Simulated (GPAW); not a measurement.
# Ba2NF in GPAW: convergence with plane-wave cutoff (eV)

Input of the first run (plane-wave cutoff (eV) 300); the others differ in this setting and in those tied to it:

Contents of run.py:

```python
from ase.dft.bandgap import bandgap
from ase.io import read, write
from ase.units import GPa
from gpaw import GPAW, PW, setup_paths

setup_paths.insert(0, '.')

atoms = read('Ba2NF.xyz')

calc = GPAW(mode=PW(300),
            xc='PBEsol',
            kpts={'size': (4, 4, 3), 'gamma': True},
            occupations={'name': 'fermi-dirac', 'width': 0.05},
            nbands=28,
            convergence={'density': 1e-05, 'energy': 1e-05},
            maxiter=100,
            txt='gpaw.txt')
atoms.calc = calc
energy = atoms.get_potential_energy()
forces = atoms.get_forces()
stress = atoms.get_stress()
calc.write('gs.gpw')
write('result.traj', atoms)
print(f'Energy: {energy:.6f} eV')
print('Forces (eV/A):')
print(forces.round(4))
print('Stress (GPa):', (stress / GPa).round(3))
print('Fermi level:', round(calc.get_fermi_level(), 4), 'eV')
print(f'Gap: {bandgap(calc)[0]:.4f} eV, direct: {bandgap(calc, direct=True)[0]:.4f} eV')
```

Ba2NF.xyz

```xyz
4
Lattice="4.1081960000 0.0000000000 0.0000000000 0.0000000000 4.1081960000 0.0000000000 0.0000000000 0.0000000000 5.5987570000" Properties=species:S:1:pos:R:3 pbc="T T T"
Ba     2.0540980000      2.0540980000      2.7993785000
Ba     0.0000000000      0.0000000000      0.0000000000
F      2.0540980000      2.0540980000      0.0000000000
N      0.0000000000      0.0000000000      2.7993785000
```

Potentials or basis: PAW data sets generated in the run's folder for this functional, pw.

Command:

```bash
$ gpaw-setup -f PBEsol Ba F N
$ OMP_NUM_THREADS=1 python run.py
```

The cell comes from a database or a generator and needn't be the stable form of this composition.

Hardware: 1 thread of Arm Neoverse V2, with other jobs on the host.

```tsv
plane-wave cutoff (eV)	energy less the tightest run, at zero smearing (meV/atom)	pressure (GPa)	SCF cycles	CPU time (s)	peak memory (GiB)
300	3116.10	-61.73	13	12	0.14
350	1522.21	-37.09	12	12	0.15
400	748.65	-21.86	13	13	0.15
500	197.69	-8.21	13	19	0.17
600	74.86	-4.46	13	22	0.18
700	41.34	-3.65	13	29	0.2
800	24.77	-3.46	13	32	0.22
1000	6.44	-3.24	13	43	0.25
1200	0.00	-3.07	13	59	0.3
```

Not settled before the last step: the energy (to 1 meV/atom), the pressure (to 0.1 GPa). The tightest run that finished is the yardstick and may itself not be fully converged.

Caveat, for the tightest run too: the k mesh is coarse (spacing up to 0.38 Å⁻¹), so the values aren't converged. Spin-orbit coupling is left out, which matters for the levels of Ba.
